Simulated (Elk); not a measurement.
MnHg (Pm-3m): Fourier components of the computed spin density

```xyz
2
Lattice="3.3150 0.0000 0.0000 0.0000 3.3150 0.0000 0.0000 0.0000 3.3150" Properties=species:S:1:pos:R:3 pbc="T T T"
Mn    1.6575    1.6575    1.6575
Hg    0.0000    0.0000    0.0000
```

The geometry is a structure as deposited in COD, held fixed and not relaxed.

Functional, mesh and filling: LDA, 9×9×9 k mesh, Fermi–Dirac smearing of 0.1 eV. Elk is version 11.2.3 with local patches, all-electron APW+lo. Site moments are integrated in spheres about the atoms. Seed fields start moments on Mn1↑.

Site moments (μB): Mn1 3.66, Hg2 -0.04. Cell moment 3.77 μB.

F_M is the Fourier component of the spin density over the cell (no orbital part, no thermal factor), F_c that of the electron density; indices refer to the reciprocal vectors of the cell shown.

| h k l | equivalent reflections | sin θ/λ (1/Å) | size of F_M (μB/cell) | size of F_c (e/cell) |
| --- | --- | --- | --- | --- |
| 0 0 0 | 1 | 0.000 | 3.769 | 105.00 |
| -1 0 0 | 6 | 0.151 | 2.966 | 51.17 |
| 1 -1 0 | 12 | 0.213 | 2.332 | 85.31 |
| -1 -1 -1 | 8 | 0.261 | 1.790 | 46.03 |
| 0 0 -2 | 6 | 0.302 | 1.514 | 75.68 |
| -1 -2 0 | 24 | 0.337 | 1.221 | 42.76 |
| 1 -2 1 | 24 | 0.369 | 1.031 | 69.11 |
| 0 2 -2 | 12 | 0.427 | 0.730 | 64.11 |
| 0 -3 0 | 6 | 0.452 | 0.644 | 38.41 |
| -1 2 -2 | 24 | 0.452 | 0.619 | 38.39 |
| 3 1 0 | 24 | 0.477 | 0.530 | 60.15 |
| 1 -3 1 | 24 | 0.500 | 0.462 | 36.75 |
| -2 2 2 | 8 | 0.522 | 0.378 | 56.89 |
| -3 2 0 | 24 | 0.544 | 0.335 | ? |
| -3 1 2 | 48 | 0.564 | 0.275 | 54.19 |
| 0 -4 0 | 6 | 0.603 | 0.206 | 51.91 |
| 2 -2 -3 | 24 | 0.622 | 0.166 | 32.87 |
| 4 -1 0 | 24 | 0.622 | 0.191 | 32.89 |
| 1 1 4 | 24 | 0.640 | 0.145 | 49.88 |
| -3 0 -3 | 12 | 0.640 | 0.139 | 49.86 |
| -1 -3 3 | 24 | 0.657 | 0.116 | 31.80 |
| 0 -2 -4 | 24 | 0.675 | 0.099 | 48.10 |
| -1 -4 2 | 48 | 0.691 | ? | 30.81 |
| -3 -2 -3 | 24 | 0.707 | 0.061 | ? |
| 4 2 2 | 24 | 0.739 | 0.038 | 45.08 |
| 3 0 4 | 24 | 0.754 | 0.027 | 29.01 |
| -5 0 0 | 6 | 0.754 | 0.049 | 29.03 |
| -1 -3 -4 | 48 | 0.769 | 0.019 | 43.78 |
| -5 0 1 | 24 | 0.769 | 0.026 | 43.80 |
| 3 -3 3 | 8 | 0.784 | 0.001 | 28.18 |
| 5 1 -1 | 24 | 0.784 | 0.023 | 28.20 |
| 4 2 -3 | 48 | 0.812 | 0.012 | 27.41 |
| -5 -2 0 | 24 | 0.812 | 0.004 | 27.42 |
| -1 -2 -5 | 48 | 0.826 | 0.005 | 41.49 |
| 4 0 4 | 12 | 0.853 | 0.019 | 40.45 |
| -5 -2 -2 | 24 | 0.866 | 0.024 | 25.99 |

Question: What belongs in the row "-1 -4 2", column "size of F_M (μB/cell)"?

Answer: 0.085.

Question: Fill in "size of F_c (e/cell)" for the row "-3 2 0".

Answer: 35.31.

Question: Fill in "size of F_c (e/cell)" for the row "-3 -2 -3".

Answer: 46.50.

Question: One atom carries nearly all of the moment. What form factor |F_M|/|F_M(000)| does (-1 0 0) give?

Answer: 0.79 at sin θ/λ = 0.151 1/Å.

Elk makes no search for lower states. Spin–orbit coupling is left out although heavy atoms are present. These are results for the start and cell typed. The real compound can order otherwise, in a larger cell, or not at all, since semilocal functionals at zero temperature often overstate magnetism.

Run time: the Elk run behind this (2 atoms in its input) took 28 s (wall time) on 2 threads of Intel Xeon 6975P-C (Granite Rapids). The command was `OMP_NUM_THREADS=2 elk`. The host was shared, so the time is rough.
